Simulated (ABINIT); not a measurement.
# CuCl2 (I4/mmm) in ABINIT: single point with LDA

Aim: the single point of CuCl2 with LDA.

Everything below comes from runs of ABINIT 10.8.3 (patched build). Logs are shortened: lines on timing, memory, paths and dates and some standing lists are left out, and cuts for length are marked. The log counts tension as positive stress, the text compression.

## Step 1: Starting point

It takes space group I4/mmm (No. 139, tetragonal). Conventional cell: a = 4.510 Å, b = 4.510 Å, c = 13.720 Å, α = 90.00°, β = 90.00°, γ = 90.00°. Around Cu (site symmetry 4/mmm) lie 4 Cl at 2.25 Å. Cl (site symmetry mmm) has 2 Cu at 2.25 Å as nearest neighbours.

Measurements of this composition are mostly on another form, of space group No. 12.

## Step 2: Single point, LDA

Input file run.abi:

```
# Pseudopotentials
pp_dirpath "./"
pseudos "Cu.hgh, Cl.hgh"

# Structure
acell 3*1.0
rprim
    -4.2610659596     4.2610659596    12.9633379115
     4.2610659596    -4.2610659596    12.9633379115
     4.2610659596     4.2610659596   -12.9633379115
ntypat 2
znucl 29 17
natom 3
typat 1 2 2
xcart
     0.0000000000     0.0000000000     0.0000000000
     4.2610659596     0.0000000000     0.0000000000
     0.0000000000     4.2610659596     0.0000000000

# Plane-wave basis
ecut 761.918815 eV

# k points
kptopt 1
ngkpt 6 6 6
nshiftk 1
shiftk 0.0 0.0 0.0

# Exchange and correlation
ixc 7

# Bands and occupations
nband 12
occopt 3
tsmear 0.05 eV

# SCF cycle
nstep 100
tolvrs 1.0e-10

# Output
iomode 3
prtwf 0
prtden 0
prteig 0
prtebands 0
prtvol 2
```

Potentials or basis: HGH LDA.

The run is started by

```console
> abinit run.abi > log 2>&1
```

run.abo:

```text
.Version 10.8.3 of ABINIT
 Symmetries : space group I4/m m m (#139); Bravais tI (body-center tetrag.)
================================================================================
 Values of the parameters that define the memory need of the present run
     intxc =       0    ionmov =       0      iscf =       7    lmnmax =       6
     lnmax =       6     mgfft =      72  mpssoang =       3    mqgrid =    3001
     natom =       3  nloc_mem =       1    nspden =       1   nspinor =       1
    nsppol =       1      nsym =      16    n1xccc =       0    ntypat =       2
    occopt =       3   xclevel =       1
       mpw =        6691          nfft =      373248          nkpt =          30
================================================================================
================================================================================

--------------------------------------------------------------------------------
------------- Echo of variables that govern the present computation ------------
--------------------------------------------------------------------------------
 -outvars: echo values of preprocessed input variables --------
            acell      1.0000000000E+00  1.0000000000E+00  1.0000000000E+00 Bohr
              amu      6.35460000E+01  3.54527000E+01
             ecut      2.80000000E+01 Hartree
              ixc           7
         kptrlatt        6    0    0      0    6    0      0    0    6
          kptrlen      5.11327915E+01
            natom           3
            nband          12
            ngfft          72      72      72
             nkpt          30
            nstep         100
             nsym          16
           ntypat           2
           occopt           3
           prtden           0
        prtebands           0
           prteig           0
           prtvol           2
            prtwf           0
            rprim     -4.2610659596E+00  4.2610659596E+00  1.2963337912E+01
                       4.2610659596E+00 -4.2610659596E+00  1.2963337912E+01
                       4.2610659596E+00  4.2610659596E+00 -1.2963337912E+01
          spgroup         139
           tolvrs      1.00000000E-10
           tsmear      1.83746611E-03 Hartree
            typat      1  2  2
           xangst      0.0000000000E+00  0.0000000000E+00  0.0000000000E+00
                       2.2548589984E+00  1.0983207043E-16 -8.9202665996E-17
                       1.0983207043E-16  2.2548589984E+00 -8.9202665996E-17
            xcart      0.0000000000E+00  0.0000000000E+00  0.0000000000E+00
                       4.2610659596E+00  2.0755253296E-16 -1.6856860843E-16
                       2.0755253296E-16  4.2610659596E+00 -1.6856860843E-16
             xred      0.0000000000E+00  0.0000000000E+00  0.0000000000E+00
[... 246 lines left out ...]
  -0.68026   -0.63814   -0.28836   -0.28836   -0.22495   -0.17018   -0.16503   -0.16503
   0.00069    0.08699    0.17399    0.17980
      occupation numbers for kpt#   1
   2.00000    2.00000    2.00000    2.00000    2.00000    1.70458    0.51902    0.51902
   0.00000    0.00000    0.00000    0.00000
 kpt#   2, nband= 12, wtk=  0.03704, kpt=  0.1667  0.0000  0.0000 (reduced coord)
  -0.67786   -0.64145   -0.28702   -0.28427   -0.22170   -0.17681   -0.17492   -0.17421
   0.02211    0.09803    0.15697    0.19353
      occupation numbers for kpt#   2
   2.00000    2.00000    2.00000    2.00000    2.00000    1.99064    1.97415    1.96212
   0.00000    0.00000    0.00000    0.00000
 kpt#   3, nband= 12, wtk=  0.03704, kpt=  0.3333  0.0000  0.0000 (reduced coord)
  -0.67104   -0.65009   -0.28304   -0.27379   -0.21252   -0.19802   -0.19604   -0.18501
   0.06962    0.12233    0.14376    0.19273
      occupation numbers for kpt#   3
   2.00000    2.00000    2.00000    2.00000    2.00000    2.00000    2.00000    1.99989
[... 148 lines left out ...]
      occupation numbers for kpt#  28
   2.00000    2.00000    2.00000    2.00000    2.00000    1.99059    1.97421    1.96078
   0.00000    0.00000    0.00000    0.00000
 kpt#  29, nband= 12, wtk=  0.00926, kpt= -0.3333 -0.3333  0.3333 (reduced coord)
  -0.68025   -0.63814   -0.28838   -0.28838   -0.22537   -0.17015   -0.16502   -0.16502
   0.00335    0.09831    0.13858    0.19465
      occupation numbers for kpt#  29
   2.00000    2.00000    2.00000    2.00000    2.00000    1.70090    0.51625    0.51625
   0.00000    0.00000    0.00000    0.00000
 kpt#  30, nband= 12, wtk=  0.00463, kpt=  0.5000  0.5000  0.5000 (reduced coord)
  -0.68025   -0.63814   -0.28838   -0.28838   -0.22551   -0.17015   -0.16502   -0.16502
   0.00422    0.10690    0.12570    0.19467
      occupation numbers for kpt#  30
   2.00000    2.00000    2.00000    2.00000    2.00000    1.70063    0.51623    0.51623
   0.00000    0.00000    0.00000    0.00000
 Total charge density [el/Bohr^3]
)     Maximum=    2.8039E-01  at reduced coord.    0.5139    0.9722    0.5556
)Next maximum=    2.8039E-01  at reduced coord.    0.0417    0.5833    0.5556
)     Minimum=    5.9053E-06  at reduced coord.    0.2639    0.2639    0.0000
)Next minimum=    5.9053E-06  at reduced coord.    0.7361    0.7361    0.0000
   Integrated=    1.5000E+01

--- !EnergyTerms
iteration_state     : {dtset: 1, }
comment             : Components of total free energy in Hartree
kinetic             :  1.12626475600627E+01
hartree             :  1.45043631437574E+01
xc                  : -5.82552087639905E+00
Ewald energy        : -1.27917001671804E+01
psp_core            :  3.18234701088121E-02
local_psp           : -4.37656687199716E+01
non_local_psp       :  5.94540260316526E+00
internal            : -3.06386529864568E+01
'-kT*entropy'       : -9.16512945351981E-04
total_energy        : -3.06395694994021E+01
total_energy_eV     : -8.33745160058810E+02
band_energy         : -5.16527077763392E+00
...

 Cartesian components of stress tensor (hartree/bohr^3)
  sigma(1 1)=  8.38099790E-04  sigma(3 2)=  0.00000000E+00
  sigma(2 2)=  8.38099790E-04  sigma(3 1)=  0.00000000E+00
  sigma(3 3)=  1.85948151E-05  sigma(2 1)=  0.00000000E+00

-Cartesian components of stress tensor (GPa)         [Pressure= -1.6621E+01 GPa]
- sigma(1 1)=  2.46577471E+01  sigma(3 2)=  0.00000000E+00
- sigma(2 2)=  2.46577471E+01  sigma(3 1)=  0.00000000E+00
- sigma(3 3)=  5.47078349E-01  sigma(2 1)=  0.00000000E+00

== END DATASET(S) ==============================================================
================================================================================

 -outvars: echo values of variables after computation  --------
            acell      1.0000000000E+00  1.0000000000E+00  1.0000000000E+00 Bohr
           etotal     -3.0639569499E+01
            fcart     -0.0000000000E+00 -0.0000000000E+00 -0.0000000000E+00
                      -0.0000000000E+00 -0.0000000000E+00 -0.0000000000E+00
                      -0.0000000000E+00 -0.0000000000E+00 -0.0000000000E+00
            rprim     -4.2610659596E+00  4.2610659596E+00  1.2963337912E+01
                       4.2610659596E+00 -4.2610659596E+00  1.2963337912E+01
                       4.2610659596E+00  4.2610659596E+00 -1.2963337912E+01
           strten      8.3809979028E-04  8.3809979028E-04  1.8594815137E-05
                       0.0000000000E+00  0.0000000000E+00  0.0000000000E+00
           xangst      0.0000000000E+00  0.0000000000E+00  0.0000000000E+00
                       2.2548589984E+00  1.0983207043E-16 -8.9202665996E-17
                       1.0983207043E-16  2.2548589984E+00 -8.9202665996E-17
             xred      0.0000000000E+00  0.0000000000E+00  0.0000000000E+00
                       1.0819361187E-17  5.0000000000E-01  5.0000000000E-01
                       5.0000000000E-01  1.0819361187E-17  5.0000000000E-01
 Calculation completed.
```

Wall time 3.1 min (1 thread of Arm Neoverse V1, shared host); peak memory 0.18 GiB.

Results:

```yaml
Free_energy: -833.7452 eV
Band_gap_on_the_k_mesh: none (metal or under the smearing width)
Valence_electrons_inside_the_program's_atomic_spheres: Cu 0.38; Cl 4.89
```

Levels at points of the mesh, in eV from the Fermi level:
```csv
k point,band 5,band 6,band 7,band 8,band 9,band 10
"(0.00, 0.00, 0.00)",-1.58,-0.09,0.05,0.05,4.56,6.91
"(0.50, 0.00, 0.00)",-1.13,-1.13,-0.89,-0.86,7.38,7.79
"(0.50, 0.50, 0.00)",-0.80,-0.80,-0.48,0.71,6.55,9.21
"(0.50, 0.50, 0.50)",-1.59,-0.09,0.05,0.05,4.66,7.45
```

Caveat: the cutoff is too short for stress, so the log's stress isn't used; HGH potentials are hard and often keep d shells in the core, so these values are rough; an odd number of electrons without spin polarisation forces a metal; a magnetic or distorted state may lie lower; the run has no spin polarisation; semilocal functionals often make such compounds metallic where correlation or magnetic order opens a gap, which also shifts bond lengths. With open d or f shells a metallic result of LDA can be an artefact of self-interaction; +U or a hybrid may open a gap.
